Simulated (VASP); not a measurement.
A run of VASP 6.6.1 is set up as follows.

File INCAR:

```
SYSTEM = NiBi
ALGO = Normal ; EDIFF = 1E-7
ENCUT = 520 ; GGA = PE
ISIF = 2 ; ISMEAR = -1
ISPIN = 2 ; LASPH = .TRUE.
LCHARG = .FALSE. ; LMAXMIX = 4
LORBIT = 11 ; LREAL = .FALSE.
LWAVE = .FALSE. ; MAGMOM = 0 0 1 1
NBANDS = 37 ; NELM = 120
PREC = Accurate ; SIGMA = 0.05
```

Contents of KPOINTS:

```
k-points
0
G
  8 8 5
  0 0 0
```

POSCAR

```
NiBi
1.0
    4.1179380196      0.0000000000      0.0000000000
   -2.0589690098      3.5662389362      0.0000000000
    0.0000000000      0.0000000000      5.2438096600
Bi Ni
2 2
Direct
    0.6666666667      0.3333333333      0.7500000000
    0.3333333333      0.6666666667      0.2500000000
    0.0000000000      0.0000000000      0.0000000000
    0.0000000000      0.0000000000      0.5000000000
```

Potentials or basis: VASP PAW PBE potentials, release 64 (Bi_d, Ni).

Command:

```bash
$ cat potpaw_PBE.64/Bi_d/POTCAR potpaw_PBE.64/Ni/POTCAR > POTCAR
$ mpirun -np 1 vasp_std > vasp.out
```

Question: Estimate the band gap on the k mesh.

Answer: None (metal or under the smearing width).

Question: Estimate the net moment.

Answer: 0.00 μB per cell.

Question: What does it give for the pressure?

Answer: 3.1 GPa.

Stress tensor (GPa, compression positive):
```
3.35 0.00 0.00
0.00 3.35 0.00
0.00 0.00 2.62
```

Caveat: spin-orbit coupling is left out, which moves the levels of the heavy elements.

The PBE single point behind this (4 atoms in its input) needed 3.7 min of wall time on one MPI rank of Intel Xeon Platinum 8375C (Ice Lake). The host was shared with other jobs, which can slow a run.
